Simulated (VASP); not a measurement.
Crystal: In2Si2O7.

```
In Si O
1.0
     3.31300   -4.30200    0.00000
     3.31300    4.30200    0.00000
    -1.05404    0.00000    4.58747
In Si O
2 2 7
Direct
  0.69229 0.30771 0.00000
  0.30771 0.69229 0.00000
  0.22030 0.22030 0.41010
  0.77970 0.77970 0.58990
  0.00000 0.00000 0.50000
  0.39020 0.39020 0.71770
  0.60980 0.60980 0.28230
  0.07840 0.39120 0.21830
  0.60880 0.92160 0.78170
  0.92160 0.60880 0.78170
  0.39120 0.07840 0.21830
```

```yaml
Program: VASP 6.6.1
Task: relaxation of cell and atoms
Functional: PBE
Potentials_or_basis: VASP PAW PBE potentials, release 64 (In_d, Si, O)
Cutoff: 520 eV
k_mesh: 5 × 5 × 6
Occupations: gaussian, width 0.1 eV
Spin: no spin polarisation
```

At the start: pressure 8.0 GPa; volume 11.89 Å³/atom.

How do energy, volume and symmetry change on relaxing?

Over 20 steps the energy falls by 12.4 meV/atom and the volume is 12.42 Å³/atom (+4.5 %); space group C2/m (No. 12, to 0.05 Å).

The path:
| step | energy change (eV) | largest force (eV/Å) | pressure (GPa) | volume (Å³) |
| --- | --- | --- | --- | --- |
| 1 | 0.0000 | 0.1805 | 8.01 | 130.77 |
| 2 | 0.0488 | 0.8372 | -7.83 | 142.34 |
| 3 | -0.1263 | 0.3426 | 0.10 | 135.92 |
| 4 | -0.1316 | 0.3210 | -0.09 | 136.63 |
| 5 | -0.1342 | 0.2026 | -0.05 | 136.37 |
| 6 | -0.1342 | 0.2302 | 0.10 | 136.44 |
| 7 | -0.1354 | 0.0457 | 0.03 | 136.41 |
| 8 | -0.1358 | 0.0286 | 0.02 | 136.45 |
| 9 | -0.1359 | 0.0657 | 0.02 | 136.48 |
| 10 | -0.1360 | 0.0358 | 0.00 | 136.53 |
| 11 | -0.1360 | 0.0270 | 0.00 | 136.52 |
| 12 | -0.1362 | 0.0169 | -0.02 | 136.54 |
| 13 | -0.1362 | 0.0174 | -0.04 | 136.58 |
| 14 | -0.1363 | 0.0158 | 0.04 | 136.54 |
| 15 | -0.1363 | 0.0173 | 0.08 | 136.52 |
| 16 | -0.1363 | 0.0194 | -0.04 | 136.61 |
| 17 | -0.1364 | 0.0110 | 0.00 | 136.57 |
| 18 | -0.1364 | 0.0102 | 0.00 | 136.57 |
| 19 | -0.1364 | 0.0103 | 0.01 | 136.57 |
| 20 | -0.1364 | 0.0066 | -0.02 | 136.59 |

Final structure:
```
In Si O
1.0
     3.36069   -4.37547    0.00165
     3.36069    4.37547    0.00165
    -1.06693    0.00000    4.64394
In Si O
2 2 7
Direct
  0.69171 0.30829 0.00000
  0.30829 0.69171 0.00000
  0.21917 0.21917 0.40923
  0.78083 0.78083 0.59077
  0.00000 0.00000 0.50000
  0.38966 0.38966 0.71598
  0.61034 0.61034 0.28402
  0.07850 0.38943 0.21835
  0.61057 0.92150 0.78165
  0.92150 0.61057 0.78165
  0.38943 0.07850 0.21835
```

Cost: the PBE cell relaxation behind this (11 atoms in its input) needed 4.5 min on 4 MPI ranks of Intel Xeon 6975P-C (Granite Rapids). Command: `mpirun -np 4 vasp_std > vasp.out`. The host was shared with other jobs.
